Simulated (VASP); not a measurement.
# ZnNi under changes of volume

One of the cells (12.434 Å³/atom); the others are scaled copies at fixed shape and fractional positions:

```
Zn Ni
1.0
     2.77242    0.00000    0.00000
     0.00000    2.77242    0.00000
     0.00000    0.00000    3.23529
Zn Ni
1 1
Direct
  0.50000 0.50000 0.50000
  0.00000 0.00000 0.00000
```

- Program: VASP 6.6.1
- Functional: PBE
- Potentials or basis: VASP PAW PBE potentials, release 64 (Zn, Ni)
- Cutoff: 520 eV
- k mesh: 10 × 10 × 8
- Occupations: fermi-dirac, width 0.05 eV
- Spin: collinear spin, ferromagnetic start
- Starting moments: [0.0, 1.0] μB

```csv
volume (Å³/atom),energy over the lowest point (meV/atom),pressure (GPa)
11.459,17.02,9.4
11.702,5.76,5.6
11.946,0.00,2.2
12.434,?,?
12.678,9.83,-5.9
12.921,20.53,-8.0
```

**Question.** What does the run at 12.434 Å³/atom give?

**Answer.** Energy over the lowest point 2.55 meV/atom; pressure -3.6 GPa.

Worked out: A Birch-Murnaghan fit of order 3 (a polynomial in V^(-2/3)) to the other rows has its minimum at 12.11 Å³/atom with B0 = V·E''(V) = 147 GPa and B' = 4.9 at fixed shape and positions, which overstates the stiffness. It gives 2.53 meV/atom at 12.434 Å³/atom, against the run's 2.55, and -dE/dV = -3.6 GPa, against -3.6.

Energies are extrapolated to zero smearing.

Timing: 6 timed runs behind this (PBE equation of state; inputs of 2 atoms) took 67 to 90 s of wall time each (median 77 s), on one MPI rank of Intel Xeon Platinum 8488C (Sapphire Rapids). Launch command: `mpirun -np 1 vasp_std > vasp.out`. The hosts were shared with other jobs, which can slow a run.
